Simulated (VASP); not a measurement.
SrMg2:

```
CELL_PARAMETERS angstrom
3.71634 0.00000 0.00000
-1.85817 3.21844 0.00000
0.00000 0.00000 16.86461
ATOMIC_POSITIONS crystal
Sr 0.66667 0.33333 0.75000
Sr 0.33333 0.66667 0.25000
Mg 0.33333 0.66667 0.57364
Mg 0.33333 0.66667 0.92636
Mg 0.66667 0.33333 0.07364
Mg 0.66667 0.33333 0.42636
```

The cell comes from a database or a generator and needn't be the stable form of this composition.

| Quantity | Value |
| --- | --- |
| Program | VASP 6.6.1 |
| Task | relaxation of cell and atoms |
| Functional | revPBE |
| Potentials or basis | VASP PAW PBE potentials, release 64 (Sr_sv, Mg) |
| Cutoff | 600 eV |
| k mesh | 8 × 8 × 2 |
| Occupations | fermi-dirac, width 0.05 eV |
| Spin | no spin polarisation |

At the start: pressure 0.4 GPa; volume 33.62 Å³/atom.

Q: How do energy, volume and symmetry change on relaxing?

A: Over 7 steps the energy falls by 2.5 meV/atom and the volume is 34.74 Å³/atom (+3.3 %); space group P6_3/mmc (No. 194, to 0.05 Å).

The path:
| step | energy change (eV) | largest force (eV/Å) | pressure (GPa) | volume (Å³) |
| --- | --- | --- | --- | --- |
| 1 | 0.0000 | 0.0623 | 0.39 | 201.71 |
| 2 | -0.0055 | 0.0539 | 0.19 | 204.10 |
| 3 | -0.0084 | 0.0433 | -0.09 | 207.60 |
| 4 | -0.0106 | 0.0353 | -0.07 | 207.77 |
| 5 | -0.0146 | 0.0135 | 0.00 | 208.25 |
| 6 | -0.0108 | 0.0361 | 0.15 | 209.07 |
| 7 | -0.0153 | 0.0047 | 0.04 | 208.45 |

Final structure:
```cif
data_structure
_symmetry_space_group_name_H-M 'P 1'
_symmetry_Int_Tables_number 1
_cell_length_a 3.8051
_cell_length_b 3.8051
_cell_length_c 16.6246
_cell_angle_alpha 90.000
_cell_angle_beta 90.000
_cell_angle_gamma 120.000
_cell_volume 208.45
loop_
_atom_site_label
_atom_site_type_symbol
_atom_site_fract_x
_atom_site_fract_y
_atom_site_fract_z
_atom_site_occupancy
Sr1 Sr 0.66667 0.33333 0.75000 1
Sr2 Sr 0.33333 0.66667 0.25000 1
Mg1 Mg 0.33333 0.66667 0.57200 1
Mg2 Mg 0.33333 0.66667 0.92800 1
Mg3 Mg 0.66667 0.33333 0.07200 1
Mg4 Mg 0.66667 0.33333 0.42800 1
```

Caveat: the PAW data sets were made with another functional, which shifts forces and pressure a little.

Timing: the revPBE cell relaxation behind this (6 atoms in its input) took 7.2 min of wall time on one MPI rank of Intel Xeon Platinum 8488C (Sapphire Rapids). The command was `mpirun -np 1 vasp_std > vasp.out`. The host was shared with other jobs.
